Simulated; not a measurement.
Crystal: LiAg.

```
CELL_PARAMETERS angstrom
3.16800 0.00000 0.00000
0.00000 3.16800 0.00000
0.00000 0.00000 3.16800
ATOMIC_POSITIONS crystal
Ag 0.50000 0.50000 0.50000
Li 0.00000 0.00000 0.00000
```

Base run:

```yaml
Program: an electronic-structure code
Functional: PBE
Potentials_or_basis: all-electron LAPW, scalar-relativistic
Cutoff: 194 eV (chosen from the basis error)
Basis_error_allowed: 0.001 eV/atom
k_mesh: 8 × 8 × 8
Occupations: fermi-dirac, width 0.05 eV
Spin: no spin polarisation
Hubbard_terms: Ag d U = 8 eV
```

Its results: band gap on the k mesh none (metal or under the smearing width); pressure 1.8 GPa.

Question: The run is repeated on the same cell with these changes: hubbard terms from Ag d U = 8 eV to Ag d U = 2 eV. What comes out?

Answer: Band gap on the k mesh none (metal or under the smearing width); pressure 0.7 GPa.

Caveats: U is the effective U less J, on atomic orbitals that reach past the spheres; U without spin polarisation on a metal has little footing; the U is typed as a test and isn't derived for this compound.

Run times: of two timed runs behind this (PBE+U single point; inputs of 2 atoms), the shorter took 5.9 s of wall time and the longer 6.1 s, on one thread of Arm Neoverse V1. The hosts were shared, and the program was a development build.
